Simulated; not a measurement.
RbScS₂: the gap from level to level

A database entry relaxed whole under r2SCAN at zero pressure (R-3m, No. 166):

```
Rb Sc S
1.0
     1.92542    1.11164    7.58347
    -1.92542    1.11164    7.58347
     0.00000   -2.22328    7.58347
Rb Sc S
1 1 2
Cartesian
  0.0000 0.0000 0.0000
  0.0000 0.0000 11.3752
  0.0000 0.0000 5.1824
  0.0000 0.0000 17.5680
```

Single points on this cell with plane-wave PAW DFT (r2SCAN 500 eV, hybrids 420 eV; fermi-dirac occupations of width 0.020 eV; no moments): r2SCAN on a 8×8×8 Γ-centred mesh; HSE06 on a 4×4×4 Γ-centred mesh; PBE0 on a 4×4×4 Γ-centred mesh.

**Question.** How do gap, pressure and charges move from level to level?

**Answer.** The runs give:

| level | gap (eV), or kind | pressure (GPa) | Bader charge of Rb (e) | Bader charge of Sc (e) | Bader charge of S (e) |
| --- | --- | --- | --- | --- | --- |
| r2SCAN | 2.13 | 0.0 | +0.80 | +1.90 | -1.35 |
| HSE06 | 2.80 | -0.1 | +0.79 | +1.95 | -1.37 |
| PBE0 | 3.51 | -0.2 | +0.80 | +1.95 | -1.37 |

Under r2SCAN the gap is 2.13 eV, over mesh and band path. HSE06 moves it by +0.67 eV and PBE0 by +1.38 eV; PBE0 keeps its exact exchange at long range, which widens the gap over HSE06's by 0.71 eV on their common mesh. The charge on Sc goes from +1.90 to +1.95 e under HSE06.

Caveats: the relaxation kept the start's symmetry; HSE06 is read on its mesh and at the zone's corners, PBE0 on its mesh alone; hybrid pressures are good to a few tenths of a GPa; pressure is positive in compression.

Run times: 4 timed runs behind this (inputs of 4 atoms) needed 67 s to 5 min of wall time each, on 2 threads of AMD EPYC 7571. Launch command: `dft run input.yaml --threads 2 --pin off --max-ram 5632MiB --backend cpu --events-out ev --progress --plain --runs-dir out`. The hosts were shared, so the times are rough. The program was a development build.
